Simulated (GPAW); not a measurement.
# Ag (Fm-3m) in GPAW: notebook, part 3 of 3

GPAW 26.7.0. Earlier steps stand in the parts before.

## 6. Band structure, TASK, spin-orbit coupling, no magnetisation

File run.py:

```python
import numpy as np
from ase.dft.bandgap import bandgap
from ase.io import read, write
from ase.units import GPa
from gpaw import GPAW, PW
from gpaw.spinorbit import soc_eigenstates

atoms = read('POSCAR')

calc = GPAW(mode=PW(600),
            xc='MGGA_X_TASK+LDA_C_PW',
            kpts={'size': (11, 11, 11), 'gamma': True},
            occupations={'name': 'fermi-dirac', 'width': 0.05},
            nbands=18,
            convergence={'density': 1e-05, 'energy': 1e-05},
            maxiter=150,
            txt='gpaw.txt')
atoms.calc = calc
energy = atoms.get_potential_energy()
forces = atoms.get_forces()
stress = atoms.get_stress()
calc.write('gs.gpw')
write('result.traj', atoms)
print(f'Energy: {energy:.6f} eV')
print('Forces (eV/A):')
print(forces.round(4))
print('Stress (GPa):', (stress / GPa).round(3))
print('Fermi level:', round(calc.get_fermi_level(), 4), 'eV')
print(f'Gap: {bandgap(calc)[0]:.4f} eV, direct: {bandgap(calc, direct=True)[0]:.4f} eV')

path = atoms.cell.bandpath('GXWKGLUWLK,UX', npoints=80, eps=1e-4)
bs_calc = calc.fixed_density(kpts=path, symmetry='off', nbands=26,
                             convergence={'bands': 'CBM+6.0', 'eigenstates': 1e-6}, txt='bands.txt')
bs = bs_calc.band_structure()
bs.write('bs.json')
print(f'Gap on the path: {bandgap(bs_calc)[0]:.4f} eV')

soc = soc_eigenstates(bs_calc, theta=54.7, phi=45, ignore_xc_potential=True)
np.savetxt('soc_bands.dat', soc.eigenvalues(), fmt='%.4f')
mesh = soc_eigenstates('gs.gpw', theta=54.7, phi=45, ignore_xc_potential=True)
np.savetxt('soc_mesh.dat', mesh.eigenvalues(), fmt='%.4f')
print('Fermi level with spin-orbit coupling:', round(mesh.fermi_level, 4), 'eV')
```

File POSCAR:

```
Ag
1.0
    0.0000000000      2.0427500000      2.0427500000
    2.0427500000      0.0000000000      2.0427500000
    2.0427500000      2.0427500000      0.0000000000
Ag
1
Direct
    0.0000000000      0.0000000000      0.0000000000
```

Potentials or basis: GPAW PAW data sets (gpaw-data 1.2.1), pw.

Command:

```console
$ OMP_NUM_THREADS=1 python run.py
```

gpaw.txt:

```text
__  _  _
 | _ |_)|_||  |
 |__||  | ||/\| - 26.7.0

Input parameters:
  mode=PW(ecut=600.0),
  convergence={'density': 1e-05, 'energy': 1e-05},
  kpts=MonkhorstPack(size=(11, 11, 11), gamma=True),
  maxiter=150,
  nbands=18,
  occupations=Occupations(name='fermi-dirac', width=0.05),
  xc=XC(name='MGGA_X_TASK+LDA_C_PW')

Diagonalizing LCAO Hamiltonian
Converting LCAO to pw mode

       Ag

Atoms  # Å, Bohr magnetons
|   | symbol |        x |        y |        z |    initial magnetic moments |
|---|--------|----------|----------|----------|-----------------------------|
| 0 |     Ag | 0.000000 | 0.000000 | 0.000000 | ( 0.0000,  0.0000,  0.0000) |

Unit cell  # Å
| periodic |        x |        y |        z |  lengths |    angles |
|----------|----------|----------|----------|----------|-----------|
|      yes | 0.000000 | 2.042750 | 2.042750 | 2.888885 | 60.000000 |
|      yes | 2.042750 | 0.000000 | 2.042750 | 2.888885 | 60.000000 |
|      yes | 2.042750 | 2.042750 | 0.000000 | 2.888885 | 60.000000 |

Number of symmetries: 48
Symmetry operations  # r_c * U_cc + t_c -> r_c
|    | kind |            matrix            |
|----|------|------------------------------|
|  0 |  σ   |  1, 0, 0,  1, 0,-1,  1,-1, 0 |
|  1 |  C2  |  1, 0, 0,  1,-1, 0,  1, 0,-1 |
|  2 |  E   |  1, 0, 0,  0, 1, 0,  0, 0, 1 |
|  3 |  σ   |  1, 0, 0,  0, 0, 1,  0, 1, 0 |
|  4 |  C4  |  1, 0,-1,  1, 0, 0,  1,-1, 0 |
|  5 |  S6  |  1, 0,-1,  1,-1, 0,  1, 0, 0 |
|  6 |  σ   |  1, 0,-1,  0, 1,-1,  0, 0,-1 |
|  7 |  C3  |  1, 0,-1,  0, 0,-1,  0, 1,-1 |
|  8 |  S6  |  1,-1, 0,  1, 0, 0,  1, 0,-1 |
|  9 |  C4  |  1,-1, 0,  1, 0,-1,  1, 0, 0 |
| 10 |  C3  |  1,-1, 0,  0,-1, 1,  0,-1, 0 |
| 11 |  σ   |  1,-1, 0,  0,-1, 0,  0,-1, 1 |
| 12 |  σ   |  0, 1, 0,  1, 0, 0,  0, 0, 1 |
| 13 |  C4  |  0, 1, 0,  0, 1,-1, -1, 1, 0 |
| 14 |  C3  |  0, 1, 0,  0, 0, 1,  1, 0, 0 |
| 15 |  S6  |  0, 1, 0, -1, 1, 0,  0, 1,-1 |
| 16 |  C2  |  0, 1,-1,  1, 0,-1,  0, 0,-1 |
| 17 |  σ   |  0, 1,-1,  0, 1, 0, -1, 1, 0 |
| 18 |  S4  |  0, 1,-1,  0, 0,-1,  1, 0,-1 |
| 19 |  C4  |  0, 1,-1, -1, 1, 0,  0, 1, 0 |
| 20 |  C3  |  0, 0, 1,  1, 0, 0,  0, 1, 0 |
| 21 |  σ   |  0, 0, 1,  0, 1, 0,  1, 0, 0 |
| 22 |  S6  |  0, 0, 1,  0,-1, 1, -1, 0, 1 |
| 23 |  C4  |  0, 0, 1, -1, 0, 1,  0,-1, 1 |
| 24 |  S4  |  0, 0,-1,  1, 0,-1,  0, 1,-1 |
| 25 |  C3  |  0, 0,-1,  0, 1,-1,  1, 0,-1 |
| 26 |  C2  |  0, 0,-1,  0,-1, 0, -1, 0, 0 |
| 27 |  S6  |  0, 0,-1, -1, 0, 0,  0,-1, 0 |
| 28 |  S4  |  0,-1, 1,  1,-1, 0,  0,-1, 0 |
| 29 |  C4  |  0,-1, 1,  0, 0, 1, -1, 0, 1 |
| 30 |  C2  |  0,-1, 1,  0,-1, 0,  1,-1, 0 |
| 31 |  σ   |  0,-1, 1, -1, 0, 1,  0, 0, 1 |
| 32 |  C3  |  0,-1, 0,  1,-1, 0,  0,-1, 1 |
| 33 |  S6  |  0,-1, 0,  0, 0,-1, -1, 0, 0 |
| 34 |  S4  |  0,-1, 0,  0,-1, 1,  1,-1, 0 |
| 35 |  C2  |  0,-1, 0, -1, 0, 0,  0, 0,-1 |
| 36 |  C2  | -1, 1, 0,  0, 1, 0,  0, 1,-1 |
| 37 |  S6  | -1, 1, 0,  0, 1,-1,  0, 1, 0 |
| 38 |  S4  | -1, 1, 0, -1, 0, 1, -1, 0, 0 |
| 39 |  C3  | -1, 1, 0, -1, 0, 0, -1, 0, 1 |
| 40 |  S6  | -1, 0, 1,  0, 0, 1,  0,-1, 1 |
| 41 |  C2  | -1, 0, 1,  0,-1, 1,  0, 0, 1 |
| 42 |  C3  | -1, 0, 1, -1, 1, 0, -1, 0, 0 |
| 43 |  S4  | -1, 0, 1, -1, 0, 0, -1, 1, 0 |
| 44 |  C2  | -1, 0, 0,  0, 0,-1,  0,-1, 0 |
| 45 |  i   | -1, 0, 0,  0,-1, 0,  0, 0,-1 |
| 46 |  σ   | -1, 0, 0, -1, 1, 0, -1, 0, 1 |
| 47 |  C2  | -1, 0, 0, -1, 0, 1, -1, 1, 0 |

BZ-sampling:
  Number of BZ points: 1331
  Number of IBZ points: 56

  Monkhorst-Pack size: [11, 11, 11]
  Monkhorst-Pack shift: [0, 0, 0]

K-points  # in reciprocal-cell coordinates
|     |                                coordinates |     weight |
|-----|--------------------------------------------|------------|
|   0 | (  0.00000000,   0.00000000,   0.00000000) | 0.00075131 |
|   1 | (  0.09090909,   0.09090909,   0.00000000) | 0.00450789 |
|   2 | (  0.09090909,   0.09090909,   0.09090909) | 0.00601052 |
|   3 | (  0.18181818,   0.09090909,   0.09090909) | 0.00901578 |
|   4 | (  0.18181818,   0.18181818,   0.00000000) | 0.00450789 |
|   5 | (  0.18181818,   0.18181818,   0.09090909) | 0.01803156 |
|   6 | (  0.18181818,   0.18181818,   0.18181818) | 0.00601052 |
|   7 | (  0.27272727,   0.18181818,   0.09090909) | 0.01803156 |
|   8 | (  0.27272727,   0.18181818,   0.18181818) | 0.01803156 |
|   9 | (  0.27272727,   0.27272727,   0.00000000) | 0.00450789 |
| ... |                                            |            |
|  55 | (  0.45454545,   0.45454545,   0.45454545) | 0.00601052 |

Plane wave coefficients: 578
Cutoff: 600.0 eV

Spin-components: 1 (collinear spins)
Bands:           18
Projectors:      6
Spin-degeneracy: 2
Datatype:        complex128

Parallelization:
  kpt:    1
  domain: 1
  band:   1

Density:
  Valence electrons: 17.0
  Components: 1
  Grid points: [18 18 18]
  Charge: 0.0  # |e|

Potential:
  Grid points: [18 18 18]

species:
  Ag:
    name:    Silver
    Z:       47.0
    valence: 17
    core:    30
    charge:  0.0  # [|e|]
    compensation charges:
      type: gauss
      rc: 0.40  # [Å]
      lmax: 2
    cutoffs:
      filter: 2.35  # [Å]
      core: 2.19  # [Å]
    projectors
    | kind |    occ | energy [eV] | rcut [Å] |
    |------|--------|-------------|----------|
    |   5s |  1.000 |      -4.401 |    1.286 |
    |   4p |  6.000 |     -58.577 |    1.328 |
    |   5p |  0.000 |      -0.738 |    1.328 |
    |   4d | 10.000 |      -7.446 |    1.180 |
    |    s |        |      22.811 |    1.286 |
    |    d |        |      19.766 |    1.180 |

    Using partial waves for Ag as LCAO basis

Reference energy: -144597.826354  # eV

eigensolver:
  PPCG
  Converge bands: occupied
  niter=2

density mixing:
  MSR1-Mixer
  Pratt-step length: 0.05
  Maximum mixing coefficient: 0.75
  Old densities: 10
  SVD Regularization: 0.005
  Good broyden scale: 1.0
  Trust region scale: 1.0
  Backstep threshold: 4.0
  History deletion threshold: 6.0
  Fourier metric: weight=20.0, sigma=0.015

occupation numbers:
  Fermi-Dirac:
    width: 0.0500  # eV

poisson solver:
  ecut: 4800.0  # eV

xc functional:
  name: MGGA_X_TASK+LDA_C_PW with 2 nearest neighbor stencil

convergence criteria:
- Maximum integral of absolute [dens]ity change: 1e-05 electrons / valence electron
- Maximum [total energy] change in last 3 cyles: 1e-05 eV / valence electron
- Maximum integral of absolute [eigenst]ate change: 4e-08 eV^2 / valence electron
maximum number of iterations: 150

SCF iterations
|iter     | |      energy | eigst |  dens |
|---------|-|-------------|-------|-------|
|iter:   1| |    6.536886 | -0.26 |       |
|iter:   2| |   19.977794 | -0.96 | -1.31 |
|iter:   3| |   19.937233 | -3.45 | -1.78 |
|iter:   4| |   19.878780 | -2.16 | -1.79 |
|iter:   5| |   19.890045 | -4.45 | -1.94 |
|iter:   6| |   19.894040 | -4.49 | -2.08 |
|iter:   7| |   19.900001 | -3.85 | -2.14 |
|iter:   8| |   19.899668 | -5.51 | -2.98 |
|iter:   9| |   19.899542 | -4.84 | -3.31 |
|iter:  10| |   19.899527c| -5.73 | -3.62 |
|iter:  11| |   19.899525c| -7.00 | -4.26 |
|iter:  12| |   19.899525c| -7.54c| -4.69 |
|iter:  13| |   19.899525c| -8.97c| -6.04c|

Converged in 13 steps
Energy contributions relative to reference atoms: (reference = -144597.826354)

Energy contributions:
  Kinetic:          10.468454
  Coulomb:          -9.877889
  Zero:              0.153688
  External:          0.000000
  Xc:               19.157020
  Entropy:          -0.003496
  Spinorbit:         0.000000
  ----------------------------
  Free energy:      19.897777
  Extrapolated:     19.899525

dipole moment: (-12.657510, -12.657510, -12.657510)  # |e|*Ang

Fermi level: 8.617
Eigenvalues  # (at kpt = [0.000, 0.000, 0.000])
| band index |      eig [eV] | occ [0-2] |
|------------|---------------|-----------|
|          0 |       -49.923 |     2.000 |
|          1 |       -49.923 |     2.000 |
|          2 |       -49.923 |     2.000 |
|          3 |        -0.195 |     2.000 |
|          4 |         2.772 |     2.000 |
|          5 |         2.772 |     2.000 |
[... 10 lines left out ...]
|         16 |        36.160 |     0.000 |
|         17 |        41.785 |     0.000 |

No gap
No difference between direct/indirect transitions

Forces  # eV/Ang
|       x |       y |        z |
|---------|---------|----------|
| 0.00000 | 0.00000 | -0.00000 |  # Ag   0

Stress tensor  # eV/Ang^3
|         x |         y |         z |
|-----------|-----------|-----------|
| -0.034132 |  0.000000 |  0.000000 |
|  0.000000 | -0.034132 |  0.000000 |
|  0.000000 |  0.000000 | -0.034132 |

# Writing to gs.gpw (mode='')
```

What came out:

- Free energy: 19.8978 eV
- Pressure: 5.5 GPa
- Band gap along the path: none (metal or under the smearing width)

Levels at the corners of the path, in eV from the Fermi level:
```tsv
point	band 12	band 13	band 14	band 15	band 16	band 17	band 18	band 19	band 20
Γ	-6.03	-5.64	-5.64	-4.70	-4.70	-4.70	-4.70	17.51	17.51
X	-4.01	-3.81	-3.81	-3.48	-3.48	1.61	1.61	6.97	6.97
W	-6.03	-4.71	-4.71	-3.66	-3.66	6.15	6.15	6.51	6.51
K	-5.06	-4.52	-4.52	-3.93	-3.93	4.48	4.48	5.51	5.51
Γ	-6.03	-5.64	-5.64	-4.70	-4.70	-4.70	-4.70	17.51	17.51
L	-5.69	-4.00	-4.00	-3.78	-3.78	-0.62	-0.62	3.53	3.53
U	-5.06	-4.52	-4.52	-3.93	-3.93	4.48	4.48	5.51	5.51
W	-6.03	-4.71	-4.71	-3.66	-3.66	6.15	6.15	6.51	6.51
L	-5.69	-4.00	-4.00	-3.78	-3.78	-0.62	-0.62	3.53	3.53
K	-5.06	-4.52	-4.52	-3.93	-3.93	4.48	4.48	5.51	5.51
U	-5.06	-4.52	-4.52	-3.93	-3.93	4.48	4.48	5.51	5.51
X	-4.01	-3.81	-3.81	-3.48	-3.48	1.61	1.61	6.97	6.97
```

Caveat: spin-orbit coupling was added after a scalar SCF, so levels and gaps hold it while energy, forces, pressure and moments don't; this program's spin-orbit splittings come out too wide for heavy elements; the PAW data sets were made with another functional, which shifts forces and pressure a little.

## 7. Summary

| task | level | spin | band path | band points | spin axis theta (degrees) | spin axis phi (degrees) | pressure (GPa) |
| --- | --- | --- | --- | --- | --- | --- | --- |
| band structure | PBE | SOC, no magnetisation | GXWKGLUWLK,UX | 60 | 90 | 45 | 4.3 |
| equation of state | SCAN+D4 | off | - | - | - | - | - |
| band structure | vdW-DF-cx | SOC, no magnetisation | GXWKGLUWLK,UX | 60 | 0 | 0 | - |
| equation of state | rSCAN | off | - | - | - | - | - |
| band structure | TASK | SOC, no magnetisation | GXWKGLUWLK,UX | 80 | 54.7 | 45 | 5.5 |

Alike in all rows: potentials or basis GPAW PAW data sets (gpaw-data 1.2.1), pw; cell as given; k mesh 11 × 11 × 11; cutoff (eV) 600; smearing fermi-dirac 0.05 eV.

Caveats: the PAW data sets were made with another functional, which shifts forces and pressure a little (some runs); spin-orbit coupling was added after a scalar SCF, so levels and gaps hold it while energy, forces, pressure and moments don't (some runs); this program's spin-orbit splittings come out too wide for heavy elements (some runs).

Absolute energies hang on the potentials; compare differences alone.
